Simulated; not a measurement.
All numbers below come from DFT PBE, scalar-relativistic, plane waves, PAW. All cells share a 420 eV cutoff and Γ-centred k meshes spaced at most about 0.3 Å⁻¹ (about 0.25 or finer for metals, 2π included). No spin polarisation.

Each guess is relaxed in cell and atoms at zero pressure, on a coarse mesh first where it starts far from rest and then on a converged one. The steps can't lower the symmetry of the start, but it can rise. Energies are static (0 K, no zero-point motion).

This guess for Be₂Ag isn't its lowest structure:

```cif
data_structure
_symmetry_space_group_name_H-M 'P6/mmm'
_symmetry_Int_Tables_number 191
_cell_length_a 3.2307
_cell_length_b 3.2307
_cell_length_c 3.3395
_cell_angle_alpha 90.000
_cell_angle_beta 90.000
_cell_angle_gamma 120.000
_cell_volume 30.19
loop_
_atom_site_label
_atom_site_type_symbol
_atom_site_symmetry_multiplicity
_atom_site_Wyckoff_symbol
_atom_site_fract_x
_atom_site_fract_y
_atom_site_fract_z
_atom_site_occupancy
Be1 Be 2 d 0.33333 0.66667 0.50000 1
Ag1 Ag 1 a 0.00000 0.00000 0.00000 1
```

Task: What does it relax into?

Result: P6/mmm at 10.1 Å³/atom → P6/mmm at 11.5 Å³/atom. Conventional cell: a = 3.885 Å, c = 2.639 Å. Around Be lie 3 Be at 2.24 Å, 6 Ag at 2.60 Å and 2 Be at 2.64 Å; Ag has 12 Be at 2.60 Å and 2 Ag at 2.64 Å.

```xyz
3
Lattice="3.8854 0.0000 0.0000 -1.9427 3.3648 0.0000 0.0000 0.0000 2.6392" Properties=species:S:1:pos:R:3 pbc="T T T"
Be    0.0000    2.2432    1.3196
Be    1.9427    1.1216    1.3196
Ag    0.0000    0.0000    0.0000
```

Task: How far does this end lie above the lowest form of Be₂Ag relaxed in the same way, and what is that form?

Result: It lies 229 meV/atom above the lowest of the 3 forms computed, a structure that the Crystallography Open Database (COD) lists, of the cubic Laves (C15) type. Space group Fd-3m (No. 227), cubic, a = 6.408 Å. Around Be lie 6 Be at 2.27 Å and 6 Ag at 2.66 Å; Ag has 12 Be at 2.66 Å and 4 Ag at 2.77 Å. That form has 11.0 Å³/atom and no gap on its mesh, nor has the guess's end. Counting all near atoms (those within 1.25 times the shortest distance at each site; a plus sign parts nearer from farther groups), the guess's end has Be 3+8, Ag 14 and the lowest form has Be 6+6, Ag 16.

Some candidate types were left out of the draw beforehand, so a known form may be missing.
